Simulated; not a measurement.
TlSn: one input, then a changed one

The cell comes from COD entry 1539744, which wasn't checked; take it as a given geometry. The listed cell was then made from it by scaling, straining or moving an atom.

First run: DFT, PBE, PAW with the program's default frozen-core files, scalar-relativistic.

Command: `dft run input.yaml --threads 1 --pin off --max-ram 2048MiB --backend cpu --events-out ev --progress --plain --runs-dir out` The run took 59 s on 1 thread of Arm Neoverse V1, with other jobs on the host.

```yaml
crystal:
  lattice:
    - [3.578214946, 0.0, 0.0]
    - [0.0, 3.578214946, 0.0]
    - [0.0, 0.0, 4.3308050592]
  atoms:
    - { symbol: Tl, position: [0.0, 0.0, 0.0] }
    - { symbol: Sn, position: [0.5, 0.5, 0.5] }
kpoints:
  mp_grid: { grid: [9, 9, 8] }
scf:
  occupations: { method: fermi_dirac, width: 0.05 }
hamiltonian:
  xc: pbe
  pseudopotentials: { kind: paw }
output:
  forces: true
  stress: true
  efg: { contact_densities: true }
relax:
  f_tol: 0.005
  max_steps: 80
  cell: {}
```

Result: converged; relaxed volume 29.831 Å³/atom; 87 SCF iterations in all.

No spin–orbit coupling, which matters for the heavy atoms here.

The input is then changed:

```diff
@@ -11,4 +11,5 @@
 scf:
   occupations: { method: fermi_dirac, width: 0.05 }
+  eigensolver: { kind: davidson }
 hamiltonian:
   xc: pbe
@@ -22,3 +23,5 @@
   max_steps: 80
   cell: {}
+basis:
+  precision: f64
```

**Question.** What does the second run give?

**Answer.** It converged; energy at zero smearing 0.0 meV/atom from the first run; relaxed volume 29.831 Å³/atom; 86 SCF iterations in all.
